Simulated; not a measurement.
## Calculated field gradients at the nuclei for Ge3N4 under strain

The cell is a structure deposited in the COD, relaxed with PBE at fixed cell and then changed (z stretched by 2 %, ions relaxed).

```
Ge N
1.0
    -3.43260    3.43260    3.50125
     3.43260   -3.43260    3.50125
     3.43260    3.43260   -3.50125
Ge N
6 8
Direct
  0.25000 0.12640 0.87640
  0.87360 0.25000 0.12360
  0.75000 0.37360 0.62360
  0.62640 0.75000 0.37640
  0.12500 0.87500 0.25000
  0.37500 0.62500 0.75000
  0.55577 0.55651 0.55520
  0.44349 0.49869 0.99926
  0.50131 0.00057 0.94480
  0.99943 0.44423 0.50074
  0.94423 0.49943 0.00074
  0.05651 0.05577 0.05520
  0.99869 0.94349 0.49926
  0.50057 0.00131 0.44480
```

Sites (sets of like atoms) are named by element and the number of their first atom in this list.

Computed with an electronic-structure code: DFT, PBE, plane waves and PAW, scalar-relativistic, 420 eV cutoff, Γ-centred 6×6×6 k-points, Fermi–Dirac smearing 0.02 eV.

C_Q = eQV_zz/h, which is 24.18 MHz for Q = 1 b and V_zz = 10²¹ V/m²; η = (V_xx − V_yy)/V_zz.

⁷³Ge: I = 9/2, Q = -196.0 mb; ¹⁴N: I = 1, Q = 20.44 mb. Q values from Pyykkö, Mol. Phys. 116, 1328 (2018).

```csv
site,atoms (order as listed),first shell,V_zz (10²¹ V/m²),η,C_Q (MHz)
Ge1,"1, 2, 3, 4",4 N at 1.87 Å,0.37,0.44,-1.76
Ge5,"5, 6",4 N at 1.87 Å,-0.68,0.00,3.24
N,"7, 8, 9, 10, 11, 12, …",3 Ge at 1.87 Å,-8.88,0.04,-4.39
```

An axis of threefold or higher order runs through Ge5, so V_zz lies along it and η is zero. At N V_zz stands upright on the plane through its three neighbours (within 1°).

The relaxation (4 steps) took 34 s of wall time (2.2 min of CPU time) and 0.87 GiB at its peak, on 4 threads of Arm Neoverse V1 (aarch64; 8 cores open to the job, memory cap 8.0 GiB, no GPU), a shared host with a load of 0.6 a core.
